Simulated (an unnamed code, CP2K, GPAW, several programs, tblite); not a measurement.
FeAs2 (Pnnm): methods side by side

FeAs2 (Pnnm) from a database of computed structures, relaxed with r2SCAN in the unnamed code, was computed with several methods. It is orthorhombic, Pnnm (No. 58); conventional cell a = 5.250 Å, b = 5.967 Å, c = 2.872 Å, 15.00 Å³ an atom. Fe has 6 As at 2.36 Å; As has 3 Fe at 2.36 Å and 1 As at 2.49 Å. Calculated for a static, non-magnetic cell.

```
Fe As
1.0
     5.25013    0.00000    0.00000
     0.00000    5.96657    0.00000
     0.00000    0.00000    2.87228
Fe As
2 4
Cartesian
  0.0000 0.0000 0.0000
  2.6251 2.9833 1.4361
  0.9380 2.1660 0.0000
  4.3121 3.8005 0.0000
  3.5631 0.8172 1.4361
  1.6870 5.1493 1.4361
```

Gaps and times are for a single point on this cell; volume and bulk modulus come from each method's own relaxation or energy curve at fixed shape, which is too stiff where a cell has free coordinates or axes. Times are rough, from shared hosts (Arm Neoverse V1), and each method has its own mesh and cell size. A dagger marks a closed or tiny gap in a crystal that DFT finds insulating: a failure of the method or a wrong SCF state. A double dagger marks a value from a curve with shape and coordinates held. A star marks a curve whose lowest point is an end point. GFN1-xTB (tblite) treats a cluster of cells at its zone centre, which samples few k points: where these miss a band edge, the gap comes out too large for that reason alone. Gaps from k meshes are read at a limited set of points (mesh, symmetry points, PBE's band edges), so each method's own least gap may be somewhat smaller. xTB and the PM methods were fitted mostly to molecules, and can miss a solid's gap by electronvolts. Minimal bases can be far off for gaps. The open d shell was run without spin, which may not be the ground state of these methods, hybrids least of all. GLLB-SC's gap includes the derivative discontinuity. d marks a direct gap, i an indirect one (no mark: not told apart), a dash a value that wasn't computed or didn't pass its checks.

```json
{"method": "light PBE (260 eV and a coarse mesh)", "kind": "light plane-wave", "gap (eV)": "0.22 i", "own volume (Å³/atom)": "–", "bulk modulus (GPa)": "–", "atoms computed": "6", "processor time": "3.3 s"}
{"method": "GFN1-xTB (tblite)", "kind": "tight binding", "gap (eV)": "0.14†", "own volume (Å³/atom)": "13.54*‡", "bulk modulus (GPa)": "176*‡", "atoms computed": "72", "processor time": "–"}
{"method": "PBE/SZV (CP2K)", "kind": "small basis", "gap (eV)": "0.17 i", "own volume (Å³/atom)": "16.50*‡", "bulk modulus (GPa)": "126*‡", "atoms computed": "6", "processor time": "–"}
{"method": "PBE", "kind": "semilocal", "gap (eV)": "0.27 i", "own volume (Å³/atom)": "15.28", "bulk modulus (GPa)": "144‡", "atoms computed": "6", "processor time": "21 s"}
{"method": "PBE/DZVP (CP2K)", "kind": "small basis", "gap (eV)": "0.27 i", "own volume (Å³/atom)": "15.44‡", "bulk modulus (GPa)": "142‡", "atoms computed": "6", "processor time": "–"}
{"method": "r2SCAN", "kind": "semilocal", "gap (eV)": "0.51 i", "own volume (Å³/atom)": "15.00", "bulk modulus (GPa)": "154‡", "atoms computed": "6", "processor time": "57 s"}
{"method": "GLLB-SC (GPAW)", "kind": "model potential", "gap (eV)": "0.54", "own volume (Å³/atom)": "–", "bulk modulus (GPa)": "–", "atoms computed": "6", "processor time": "–"}
```

Volumes against r2SCAN's: PBE +1.9 %.

Runs without a result: GFN2-xTB (tblite) (single point), PM7 (MOPAC) (single point).

Spin-orbit coupling is left out.
